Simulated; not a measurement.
A run of the program is set up as follows.

input

```
crystal:
  lattice:
    - [3.196, 0.0, 0.0]
    - [0.0, 3.196, 0.0]
    - [0.0, 0.0, 3.196]
  atoms:
    - { symbol: In, position: [0.5, 0.5, 0.5] }
    - { symbol: Rh, position: [0.0, 0.0, 0.0] }
hamiltonian:
  xc: hse06
  pseudopotentials: { kind: paw }
kpoints:
  mp_grid: { grid: [4, 4, 4] }
scf:
  occupations: { method: fermi_dirac, width: 0.05 }
output:
  forces: true
  stress: true
  eigenvalues: true
relax:
  f_tol: 0.01
  max_steps: 40
  cell: { stress_tol: 0.05 }
```

(1) Predict the relaxed volume.

(2) Estimate the space group after relaxing (to 0.05 Å).

(3) Predict the band gap on the k mesh.

## Answers

(1) 16.44 Å³/atom.

(2) Pm-3m (No. 221).

(3) none (metal or under the smearing width).

Caveat: the k mesh is coarse (spacing up to 0.49 Å⁻¹), so the values aren't converged, least of all with exact exchange; the PAW data sets come from PBE, with cores solved anew for the run's functional, which leaves a small shift of forces and pressure.

Timing: the HSE06 cell relaxation behind this (2 atoms in its input) took 44 s of wall time on one NVIDIA H100 GPU, with 2 threads of AMD EPYC 7R13 (Zen 3). The host was shared, so the time is rough. The program was a development build.
